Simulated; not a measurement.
Superlattices of relaxed bulk AlN (F-43m, not its usual structure, 10.43 Å³/atom, gap on the mesh 3.94 eV) and GaN in the same structure; m/n counts planes of the exchanged element, first for AlN. Cell and atoms are relaxed, and the formation energy counts from both relaxed end members.

The calculation used an electronic-structure code, DFT r2SCAN, scalar-relativistic, plane waves, PAW.

Cutoff 500 eV, Gaussian smearing of 0.02 eV, energies at zero smearing, symmetry of each start kept, no spin polarisation.

```
          start atoms k mesh formation energy (meV/atom) volume (Å³/atom) gap on the mesh (eV)
4/5 along [111]     18   12×12×2                          6.4             10.96                  2.67
1/2 along [111]      6   12×12×4                          4.4             11.06                  2.81
4/2 along [001]     12   10×10×2                          2.6             10.74                  3.53
2/1 along [001]      6  10×10×10                          1.4             10.74                  3.78
```

Cost: 4 runs of about 10 core-minutes in all, on Intel Xeon Gold 6455B (Sapphire Rapids) (shared hosts).